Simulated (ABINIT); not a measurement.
# Au (Fm-3m) in ABINIT: a series of runs

One crystal, Au, is run at these levels: BLYP+D3, revPBE+D3, PBE; tasks: equation of state.

Program: ABINIT 10.8.3 (patched build). These are calculated values, not measurements. Logs are shortened: lines on timing, memory, paths and dates and some standing lists are left out, and cuts for length are marked. The log counts tension as positive stress, the text compression.

**What was measured.**

From “Exploring toroidal anvil profiles for larger sample volumes above 4 Mbar”, 2024, pmc:11102561, for a bulk crystal of Au: bulk modulus 167 GPa.

The results are compared with them further down.

## 1. Starting point

It takes space group Fm-3m (No. 225, cubic). Conventional cell: a = 4.070 Å, b = 4.070 Å, c = 4.070 Å, α = 90.00°, β = 90.00°, γ = 90.00°. Around Au (site symmetry m-3m) lie 12 Au at 2.88 Å.

## 2. Equation of state, BLYP+D3

The input, run.abi:

```
# Datasets: one volume each
ndtset 7
getwfk -1
scalecart1 3*0.9795861087
scalecart2 3*0.9864848297
scalecart3 3*0.9932883884
scalecart4 3*1.0000000000
scalecart5 3*1.0066227096
scalecart6 3*1.0131594038
scalecart7 3*1.0196128224

# Pseudopotentials
pp_dirpath "./"
pseudos "Au.GGA_PBE-JTH.xml"

# Structure
acell 2.8779245994 2.8779245994 2.8779245994 Angstrom
rprim
     0.0000000000     0.7071067812     0.7071067812
     0.7071067812     0.0000000000     0.7071067812
     0.7071067812     0.7071067812     0.0000000000
ntypat 1
znucl 79
natom 1
typat 1
xred
     0.0000000000     0.0000000000     0.0000000000

# Plane-wave basis
ecut 25.0
pawecutdg 47.0

# k points
kptopt 1
ngkpt 11 11 11
nshiftk 1
shiftk 0.0 0.0 0.0

# Exchange and correlation
ixc -106131
vdw_xc 6

# Bands and occupations
nband 10
occopt 3
tsmear 0.05 eV

# SCF cycle
nstep 100
tolvrs 1.0e-9

# Output
iomode 3
prtwf 1
prtden 0
prteig 0
prtebands 0
enunit 2
```

Potentials or basis: JTH PAW PBE v2.0.

Started as:

```
$ abinit run.abi > log 2>&1
```

run.abo:

```text
.Version 10.8.3 of ABINIT
 DATASET    1 : space group Fm -3 m (#225); Bravais cF (face-center cubic)
================================================================================
 Values of the parameters that define the memory need for DATASET  1.
     intxc =       0    ionmov =       0      iscf =      17    lmnmax =      18
     lnmax =       6     mgfft =      24  mpssoang =       3    mqgrid =    3001
     natom =       1  nloc_mem =       2    nspden =       1   nspinor =       1
    nsppol =       1      nsym =      48    n1xccc =       1    ntypat =       1
    occopt =       3   xclevel =       2
       mpw =         649          nfft =       13824          nkpt =          56
 PAW method is used; the additional fine FFT grid is defined by:
   mgfftf=        36    nfftf =     46656
================================================================================
================================================================================
[... 71 lines left out ...]
 DATASET    7 : space group Fm -3 m (#225); Bravais cF (face-center cubic)
================================================================================
 Values of the parameters that define the memory need for DATASET  7.
     intxc =       0    ionmov =       0      iscf =      17    lmnmax =      18
     lnmax =       6     mgfft =      27  mpssoang =       3    mqgrid =    3001
     natom =       1  nloc_mem =       2    nspden =       1   nspinor =       1
    nsppol =       1      nsym =      48    n1xccc =       1    ntypat =       1
    occopt =       3   xclevel =       2
       mpw =         736          nfft =       19683          nkpt =          56
 PAW method is used; the additional fine FFT grid is defined by:
   mgfftf=        36    nfftf =     46656
================================================================================
================================================================================

--------------------------------------------------------------------------------
------------- Echo of variables that govern the present computation ------------
--------------------------------------------------------------------------------
 -outvars: echo values of preprocessed input variables --------
            acell      5.4384893039E+00  5.4384893039E+00  5.4384893039E+00 Bohr
              amu      1.96966540E+02
             ecut      2.50000000E+01 Hartree
           enunit           2
           getwfk          -1
                       outvar_i_n : Printing only first  50 k-points.
              ixc     -106131
           jdtset        1    2    3    4    5    6    7
                       outvar_i_n : Printing only first  50 k-points.
         kptrlatt       11    0    0      0   11    0      0    0   11
          kptrlen1     5.86021543E+01
          kptrlen2     5.90148591E+01
          kptrlen3     5.94218710E+01
          kptrlen4     5.98233823E+01
          kptrlen5     6.02195752E+01
          kptrlen6     6.06106224E+01
          kptrlen7     6.09966877E+01
            natom           1
            nband          10
           ndtset           7
            ngfft1         24      24      24
            ngfft2         27      27      27
            ngfft3         27      27      27
            ngfft4         27      27      27
            ngfft5         27      27      27
            ngfft6         27      27      27
            ngfft7         27      27      27
          ngfftdg          36      36      36
             nkpt          56
            nstep         100
             nsym          48
           ntypat           1
                       prtocc : prtvol=0, do not print more k-points.
           occopt           3
        pawecutdg      4.70000000E+01 Hartree
         pawxcdev           0
           prtden           0
        prtebands           0
           prteig           0
            rprim1     0.0000000000E+00  6.9267198023E-01  6.9267198023E-01
                       6.9267198023E-01  0.0000000000E+00  6.9267198023E-01
                       6.9267198023E-01  6.9267198023E-01  0.0000000000E+00
            rprim2     0.0000000000E+00  6.9755011263E-01  6.9755011263E-01
                       6.9755011263E-01  0.0000000000E+00  6.9755011263E-01
                       6.9755011263E-01  6.9755011263E-01  0.0000000000E+00
            rprim3     0.0000000000E+00  7.0236095512E-01  7.0236095512E-01
                       7.0236095512E-01  0.0000000000E+00  7.0236095512E-01
                       7.0236095512E-01  7.0236095512E-01  0.0000000000E+00
            rprim4     0.0000000000E+00  7.0710678120E-01  7.0710678120E-01
                       7.0710678120E-01  0.0000000000E+00  7.0710678120E-01
                       7.0710678120E-01  7.0710678120E-01  0.0000000000E+00
            rprim5     0.0000000000E+00  7.1178974407E-01  7.1178974407E-01
                       7.1178974407E-01  0.0000000000E+00  7.1178974407E-01
                       7.1178974407E-01  7.1178974407E-01  0.0000000000E+00
            rprim6     0.0000000000E+00  7.1641188486E-01  7.1641188486E-01
                       7.1641188486E-01  0.0000000000E+00  7.1641188486E-01
                       7.1641188486E-01  7.1641188486E-01  0.0000000000E+00
            rprim7     0.0000000000E+00  7.2097514092E-01  7.2097514092E-01
                       7.2097514092E-01  0.0000000000E+00  7.2097514092E-01
                       7.2097514092E-01  7.2097514092E-01  0.0000000000E+00
          spgroup         225
           tolvrs      1.00000000E-09
           tsmear      1.83746611E-03 Hartree
            typat      1
           useylm           1
           vdw_xc           6
                       outvars : Printing only first  50 k-points.
            znucl       79.00000

================================================================================

 chkinp: Checking input parameters for consistency, jdtset=   1.

 chkinp: Checking input parameters for consistency, jdtset=   2.

 chkinp: Checking input parameters for consistency, jdtset=   3.

 chkinp: Checking input parameters for consistency, jdtset=   4.
[... 27 lines left out ...]
 getcut: wavevector=  0.0000  0.0000  0.0000  ngfft=  24  24  24
         ecut(hartree)=     25.000   => boxcut(ratio)=   2.00150

 Fine grid specifications (used for densities):

 getcut: wavevector=  0.0000  0.0000  0.0000  ngfft=  36  36  36
         ecut(hartree)=     47.000   => boxcut(ratio)=   2.18961

--- Pseudopotential description ------------------------------------------------
- pspini: atom type   1  psp file is ./Au.GGA_PBE-JTH.xml
 Pseudopotential format is: paw10
 basis_size (lnmax)=  6 (lmn_size= 18), orbitals=   0   0   1   1   2   2
 Spheres core radius: rc_sph= 2.50869560
 Shapefunction is SIN type: shapef(r)=[sin(pi*r/rshp)/(pi*r/rshp)]**2
 Radius for shape functions =  2.26305713
 Compensation charge density is not taken into account in XC energy/potential

   3.87212569E+02                                ecore*ucvol(ha*bohr**3)
--------------------------------------------------------------------------------

[... 7 lines left out ...]

     iter   Etot(hartree)      deltaE(h)  residm     nres2
 ETOT  1  -33.892593851705    -3.389E+01 8.575E-01 1.819E+01
 ETOT  2  -34.163743704939    -2.711E-01 9.984E-02 2.059E+01
 ETOT  3  -34.106929490818     5.681E-02 1.670E-02 4.706E+00
 ETOT  4  -34.104758421037     2.171E-03 4.883E-03 1.141E+00
 ETOT  5  -34.104645369803     1.131E-04 2.671E-03 8.396E-01
 ETOT  6  -34.102699860732     1.946E-03 1.644E-03 1.725E-01
 ETOT  7  -34.102676780730     2.308E-05 1.341E-03 3.312E-02
 ETOT  8  -34.102681443168    -4.662E-06 1.171E-03 8.028E-03
 ETOT  9  -34.102681486343    -4.318E-08 9.033E-04 2.454E-03
 ETOT 10  -34.102686779208    -5.293E-06 7.609E-04 1.397E-02
 ETOT 11  -34.102679709730     7.069E-06 5.561E-04 5.288E-05
[... 1242 lines left out ...]
 Cartesian components of stress tensor (hartree/bohr^3)
  sigma(1 1)= -4.06812831E-05  sigma(3 2)=  0.00000000E+00
  sigma(2 2)= -4.06812831E-05  sigma(3 1)=  0.00000000E+00
  sigma(3 3)= -4.06812831E-05  sigma(2 1)=  0.00000000E+00

-Cartesian components of stress tensor (GPa)         [Pressure=  1.1969E+00 GPa]
- sigma(1 1)= -1.19688467E+00  sigma(3 2)=  0.00000000E+00
- sigma(2 2)= -1.19688467E+00  sigma(3 1)=  0.00000000E+00
- sigma(3 3)= -1.19688467E+00  sigma(2 1)=  0.00000000E+00

== END DATASET(S) ==============================================================
================================================================================

 -outvars: echo values of variables after computation  --------
            acell      5.4384893039E+00  5.4384893039E+00  5.4384893039E+00 Bohr
           etotal1    -3.4102680260E+01
           etotal2    -3.4104206793E+01
           etotal3    -3.4105379612E+01
           etotal4    -3.4106246569E+01
           etotal5    -3.4106850127E+01
           etotal6    -3.4107227654E+01
           etotal7    -3.4107409444E+01
            fcart1    -0.0000000000E+00 -0.0000000000E+00 -0.0000000000E+00
            fcart2    -0.0000000000E+00 -0.0000000000E+00 -0.0000000000E+00
            fcart3    -0.0000000000E+00 -0.0000000000E+00 -0.0000000000E+00
            fcart4    -0.0000000000E+00 -0.0000000000E+00 -0.0000000000E+00
            fcart5    -0.0000000000E+00 -0.0000000000E+00 -0.0000000000E+00
            fcart6    -0.0000000000E+00 -0.0000000000E+00 -0.0000000000E+00
            fcart7    -0.0000000000E+00 -0.0000000000E+00 -0.0000000000E+00
            rprim1     0.0000000000E+00  6.9267198023E-01  6.9267198023E-01
                       6.9267198023E-01  0.0000000000E+00  6.9267198023E-01
                       6.9267198023E-01  6.9267198023E-01  0.0000000000E+00
            rprim2     0.0000000000E+00  6.9755011263E-01  6.9755011263E-01
                       6.9755011263E-01  0.0000000000E+00  6.9755011263E-01
                       6.9755011263E-01  6.9755011263E-01  0.0000000000E+00
            rprim3     0.0000000000E+00  7.0236095512E-01  7.0236095512E-01
                       7.0236095512E-01  0.0000000000E+00  7.0236095512E-01
[... 9 lines left out ...]
                       7.1641188486E-01  7.1641188486E-01  0.0000000000E+00
            rprim7     0.0000000000E+00  7.2097514092E-01  7.2097514092E-01
                       7.2097514092E-01  0.0000000000E+00  7.2097514092E-01
                       7.2097514092E-01  7.2097514092E-01  0.0000000000E+00
           strten1    -7.5500251873E-04 -7.5500251873E-04 -7.5500251873E-04
                       0.0000000000E+00  0.0000000000E+00  0.0000000000E+00
           strten2    -5.8912223458E-04 -5.8912223458E-04 -5.8912223458E-04
                       0.0000000000E+00  0.0000000000E+00  0.0000000000E+00
           strten3    -4.4436327785E-04 -4.4436327785E-04 -4.4436327785E-04
                       0.0000000000E+00  0.0000000000E+00  0.0000000000E+00
           strten4    -3.1970229813E-04 -3.1970229813E-04 -3.1970229813E-04
                       0.0000000000E+00  0.0000000000E+00  0.0000000000E+00
           strten5    -2.1275561359E-04 -2.1275561359E-04 -2.1275561359E-04
                       0.0000000000E+00  0.0000000000E+00  0.0000000000E+00
           strten6    -1.2030768081E-04 -1.2030768081E-04 -1.2030768081E-04
                       0.0000000000E+00  0.0000000000E+00  0.0000000000E+00
           strten7    -4.0681283106E-05 -4.0681283106E-05 -4.0681283106E-05
                       0.0000000000E+00  0.0000000000E+00  0.0000000000E+00
 Calculation completed.
```

Run time: 2.1 min. Hardware: 1 thread of Arm Neoverse V1, shared host; peak memory 0.15 GiB.

Results:

* Equilibrium volume: 18.07 Å³/atom (rough: see the caveat)
* Bulk modulus: 105 GPa (rough)

Energy against volume, from the lowest point:
```tsv
volume (Å³/atom)	energy (meV/atom)
15.843	128.69
16.181	87.15
16.518	55.23
16.855	31.64
17.192	15.22
17.529	4.95
17.866	0.00
```

Caveat: pressures at fixed basis lie under the slope of the energies; the fit is doubtful: noisy points or a state that changes with volume; the minimum lies near or beyond the end of the volumes run; the PAW data sets were made with another functional, which shifts forces and pressure a little.

[end of part 1 of 2]
